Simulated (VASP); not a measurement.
CaH2O2 (Portlandite) under changes of volume

One of the cells (11.176 Å³/atom); the others are scaled copies at fixed shape and fractional positions:

```
CELL_PARAMETERS angstrom
3.61277 0.00000 0.00000
-1.80638 3.12875 0.00000
0.00000 0.00000 4.94352
ATOMIC_POSITIONS crystal
Ca 0.00000 0.00000 0.00000
O 0.66667 0.33333 0.23410
O 0.33333 0.66667 0.76590
H 0.66667 0.33333 0.42850
H 0.33333 0.66667 0.57150
```

```yaml
Program: VASP 6.6.1
Functional: PBE
Potentials_or_basis: VASP PAW PBE potentials, release 64 (Ca_sv, O, H)
Cutoff: 520 eV
k_mesh: 9 × 9 × 6
Occupations: fermi-dirac, width 0.05 eV
Spin: no spin polarisation
```

```tsv
volume (Å³/atom)	energy over the lowest point (meV/atom)	pressure (GPa)	gap on the mesh (eV)	largest force (eV/Å)
10.299	31.66	10.0	4.49	2.103
10.518	19.34	7.5	4.41	1.694
10.738	10.30	5.2	4.33	1.310
11.176	0.90	1.3	4.17	0.651
11.395	0.00	-0.4	4.10	0.436
11.614	?	?	?	?
```

Problem. What does the run at 11.614 Å³/atom give?

Solution. Energy over the lowest point 1.33 meV/atom; pressure -2.0 GPa; gap on the mesh 4.03 eV; largest force 0.231 eV/Å.

Worked out: A Birch-Murnaghan fit of order 3 (a polynomial in V^(-2/3)) to the other rows has its minimum at 11.37 Å³/atom with B0 = V·E''(V) = 85 GPa and B' = 4.1 at fixed shape and positions, which overstates the stiffness. It gives 1.30 meV/atom at 11.614 Å³/atom, against the run's 1.33, and -dE/dV = -1.7 GPa, against -2.0. A straight line through the other rows of the gap, of slope -3.88 eV per unit of ln V (its deformation potential), extrapolates to 4.02 eV, against the run's 4.03.

Energies are extrapolated to zero smearing.

Caveats: an odd mesh through Γ misses points on the zone boundary, where band edges often lie; forces of over 1 eV/Å show positions far from the minimum, so gaps and moduli don't describe the material at rest (some runs).

Timing: 5 timed runs behind this (PBE equation of state; inputs of 5 atoms) needed 36 to 48 s of wall time each (median 44 s), on one MPI rank of AMD EPYC 9R45 (Zen 5). Launch command: `mpirun -np 1 vasp_std > vasp.out`. The hosts were shared with other jobs.
